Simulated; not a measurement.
# ScIn3: what symmetry allows forces and stress to be

```
Sc In
1.0
     4.21234    0.00000    0.21145
     0.00000    4.25060    0.00000
     0.21145    0.00000    4.63287
Sc In
1 3
Direct
  0.02832 0.00000 0.02033
  0.02779 0.50000 0.53470
  0.41950 0.00000 0.49233
  0.52439 0.50000 0.95264
```

Method: DFT PBE, scalar-relativistic, plane waves, PAW.

Settings: cutoff 420 eV, Γ-centred mesh 10×10×8 on the computed 4-atom cell, Gaussian smearing of 0.10 eV; no spin polarisation.

This distorted cell has space group Pm, with 2 operations.

**Question.** Without a calculation: in which directions can each atom feel a force?

**Answer.** A force must be left unchanged by every operation that keeps its atom in place, so it lies in the space that those operations leave fixed. Atoms that the group maps onto each other feel forces of one size.
| atom | site symmetry | operations at the site | equivalent to atom | allowed force (Cartesian) |
| --- | --- | --- | --- | --- |
| Sc1 | m | 2 | 1 | in the plane normal to (0.00, 1.00, 0.00) |
| In2 | m | 2 | 2 | in the plane normal to (0.00, 1.00, 0.00) |
| In3 | m | 2 | 3 | in the plane normal to (0.00, 1.00, 0.00) |
| In4 | m | 2 | 4 | in the plane normal to (0.00, 1.00, 0.00) |

That leaves 8 independent force components of 12, tied by 2 conditions that the forces sum to zero, so 6 remain. A relaxation in this cell that keeps the symmetry moves the atoms in these directions alone.

**Question.** And the stress tensor?

**Answer.** It must be invariant under the point group, which leaves 4 independent components: yz, xy vanish.

**Question.** Do the computed values obey this?

**Answer.** Yes. Forces (eV/Å):
```
Sc1 -1.244  0.000  0.420
In2 -1.436  0.000 -1.130
In3  2.791  0.000 -0.598
In4 -0.111  0.000  1.308
```

Stress (GPa, compression positive, xx yy zz yz xz xy): 17.88 15.87 10.74 0.00 -2.74 0.00. The program imposes the same operations on density, forces and stress, so this confirms the analysis and is no independent test of the calculation.

Timing: the PBE single point behind this (4 atoms in its input) took 2.4 min on one thread (processor not recorded). The program was a development build.
